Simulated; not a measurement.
A plane-wave DFT run (scalar-relativistic PAW potentials unless the input names others): input and command.

```yaml
crystal:
  lattice:
    - [-1.5607723491, -2.7033370076, 0.0]
    - [1.5607723491, -2.7033370076, 0.0]
    - [-0.3121544698, -0.5406674015, 17.3425287648]
  atoms:
    - { symbol: Ta, position: [0.91056, 1.0, 0.4472] }
    - { symbol: Ta, position: [0.1772266667, 0.3333333333, 0.7805333333] }
    - { symbol: Ta, position: [0.6438933333, 0.6666666667, 0.1138666667] }
    - { symbol: Cu, position: [0.5438933333, 0.6666666667, 0.6138666667] }
    - { symbol: Cu, position: [0.81056, 1.0, 0.9472] }
    - { symbol: Cu, position: [0.2772266667, 0.3333333333, 0.2805333333] }
    - { symbol: "N", position: [0.9894463833, 1.0, 0.0527680833] }
    - { symbol: "N", position: [0.25611305, 0.3333333333, 0.3861014166] }
    - { symbol: "N", position: [0.5227797167, 0.6666666667, 0.71943475] }
    - { symbol: "N", position: [0.8316736167, 1.0, 0.8416319167] }
    - { symbol: "N", position: [0.2983402833, 0.3333333333, 0.17496525] }
    - { symbol: "N", position: [0.56500695, 0.6666666667, 0.5082985834] }
basis:
  ecutwfc: "400 K"
kpoints:
  mp_grid: { grid: [12, 12, 2] }
hamiltonian:
  xc: pbesol
scf:
  occupations: { method: gaussian, width: 0.03 }
  max_iter: 80
output:
  forces: true
  eigenvalues: true
  stress: true
```

```bash
dft run input.yaml --threads 2 --pin off --max-ram 5120MiB --backend cpu --events-out ev --progress --plain --runs-dir out
```

**Question.** What is wrong with this input?

**Answer.** The program refuses it, because of a cutoff in the wrong unit (basis.ecutwfc: 420 → "400 K"). With the sound run's settings it is accepted.

Abridged log:
```
Error: inconsistent input (basis.ecutwfc, kpoints): the smallest per-k basis holds n_pw = 0 plane waves (k-point 1, counted from 0 among those solved) but the deck needs at least 64 band(s) per channel, and no run solves more bands than the smallest per-k basis has plane waves; raise basis.ecutwfc until the smallest per-k basis, which caps the automatic band count, holds at least 64 plane waves
```